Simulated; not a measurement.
## Sc2C: band structure with PBE-PBEsol

Sc2C:

```
Sc C
1.0
     3.33284    0.00000    0.00000
    -1.66642    2.88632    0.00000
     0.00000    0.00000    5.64987
Sc C
2 1
Direct
  0.31748 0.66023 0.28753
  0.67489 0.34226 0.71832
  0.02173 0.01278 0.49579
```

The cell comes from a database or a generator and needn't be the stable form of this composition.

The cell isn't the ideal one: atoms moved at random.

- Program: an electronic-structure code
- Task: band structure
- Functional: PBE-PBEsol
- Potentials or basis: all-electron LAPW, inner shells corrected to Dirac's equation
- Cutoff: 220 eV
- Density cutoff: 880 eV
- Basis error allowed: 0.001 eV/atom
- k mesh: 9 × 9 × 5
- Occupations: fermi-dirac, width 0.15 eV
- Spin: collinear spin, antiferromagnetic start
- Starting moments: [0.5, -0.5, 0.0] μB

The pressure is 0.8 GPa, the largest force is 0.632 eV/Å and the band gap along the path is none (metal or under the smearing width). The net moment is 0.00 μB per cell and the absolute moment is 0.00 μB per cell.

Forces on the atoms (eV/Å):
```
Sc   0.414  0.268 -0.327
Sc   0.020 -0.037 -0.071
C   -0.434 -0.231  0.398
```

Stress tensor (GPa, compression positive):
```
 0.49 -0.29 -1.27
-0.29  0.84 -1.01
-1.27 -1.01  1.03
```

Levels at the corners of the path, in eV from the Fermi level:
Spin up:
```csv
point,band 17,band 18,band 19,band 20,band 21,band 22,band 23,band 24
Γ,-3.69,-2.16,-1.47,-1.39,1.76,1.87,1.93,2.54
M,-3.61,-1.88,-1.55,-0.40,-0.02,0.56,3.46,3.67
K,-2.70,-2.62,-1.66,0.06,0.27,0.33,3.15,3.30
Γ,-3.69,-2.16,-1.47,-1.39,1.76,1.87,1.93,2.54
A,-4.45,-1.51,-1.43,-0.91,1.22,1.69,1.72,2.91
L,-3.58,-2.00,-1.49,-0.12,0.21,0.40,3.01,3.53
H,-2.74,-2.66,-1.88,0.51,0.60,1.13,1.80,2.62
A,-4.45,-1.51,-1.43,-0.91,1.22,1.69,1.72,2.91
```
Spin down:
| point | band 16 | band 17 | band 18 | band 19 | band 20 | band 21 | band 22 | band 23 | band 24 | band 25 |
| --- | --- | --- | --- | --- | --- | --- | --- | --- | --- | --- |
| Γ | -10.01 | -3.70 | -2.16 | -1.47 | -1.39 | 1.76 | 1.87 | 1.93 | 2.54 | 2.68 |
| M | -8.94 | -3.61 | -1.88 | -1.55 | -0.40 | -0.02 | 0.56 | 3.46 | 3.67 | 3.72 |
| K | -8.84 | -2.70 | -2.62 | -1.66 | 0.06 | 0.27 | 0.33 | 3.15 | 3.30 | 3.51 |
| Γ | -10.01 | -3.70 | -2.16 | -1.47 | -1.39 | 1.76 | 1.87 | 1.93 | 2.54 | 2.68 |
| A | -9.91 | -4.45 | -1.51 | -1.43 | -0.91 | 1.22 | 1.69 | 1.72 | 2.91 | 3.03 |
| L | -8.95 | -3.58 | -2.00 | -1.49 | -0.12 | 0.21 | 0.40 | 3.01 | 3.53 | 3.65 |
| H | -8.83 | -2.74 | -2.66 | -1.88 | 0.51 | 0.60 | 1.13 | 1.80 | 2.62 | 2.65 |
| A | -9.91 | -4.45 | -1.51 | -1.43 | -0.91 | 1.22 | 1.69 | 1.72 | 2.91 | 3.03 |

Wall time 6.8 min on 2 threads of Intel(R) Xeon(R) Platinum 8488C (Sapphire Rapids), on a shared host, peak memory 0.99 GiB.

Caveat: the starting moments weren't kept.
